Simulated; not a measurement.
## EuSi3Ni with hamiltonian.hubbard, kpoints.mp_grid.grid changed

Level of theory: PBE, collinear spin, scalar-relativistic; plane waves to 420 eV (PAW set soft_2), k-mesh 10×10×10. These are the settings of the reference run.

Cell:

```cif
data_structure
_symmetry_space_group_name_H-M 'P 1'
_symmetry_Int_Tables_number 1
_cell_length_a 5.6122
_cell_length_b 5.6122
_cell_length_c 5.6122
_cell_angle_alpha 136.643
_cell_angle_beta 136.643
_cell_angle_gamma 62.987
_cell_volume 82.27
loop_
_atom_site_label
_atom_site_type_symbol
_atom_site_fract_x
_atom_site_fract_y
_atom_site_fract_z
_atom_site_occupancy
Eu1 Eu 0.98506 0.98506 0.00000 1
Ni1 Ni 0.63620 0.63620 0.00000 1
Si1 Si 0.74100 0.24100 0.50000 1
Si2 Si 0.24100 0.74100 0.50000 1
Si3 Si 0.39673 0.39673 0.00000 1
```

The reference run of this cell is solved again as a single point with these keys changed:

| key | reference run | changed run |
| --- | --- | --- |
| hamiltonian.hubbard | not typed | {sites: [{species: Eu, l: f, u_eff: 1.0}], double_counting: fll} |
| kpoints.mp_grid.grid | [10, 10, 10] | [15, 15, 15] |

Question: Does this change matter?

Answer: 

```
               quantity  reference run  changed run
         pressure (GPa)            0.0          0.5
   largest force (eV/Å)           0.00         0.03
   gap on the mesh (eV)           0.00         0.00
moment of the cell (μB)           6.64         6.70
```

The Hamiltonian isn't the same, so energies aren't compared. It took 19 iterations.

Caveats: the reference run: 4f shell without a U, which puts 4f levels too near the Fermi level; the reference run: open f or d shells may hold a state above the lowest; a single point, atoms not relaxed again; a change of U can also leave the f or d shell in another state.

Cost: of two timed runs behind this (inputs of 5 atoms), the shorter took 40 s of wall time and the longer 52 s, on 8 threads of Arm Neoverse V2. For example: PBE cell relaxation, 52 s. Launch command: `dft run input.yaml --threads 8 --pin off --max-ram 14336MiB --backend cpu --events-out ev --progress --plain --runs-dir out`. The hosts were shared with other jobs. The program was a development build.
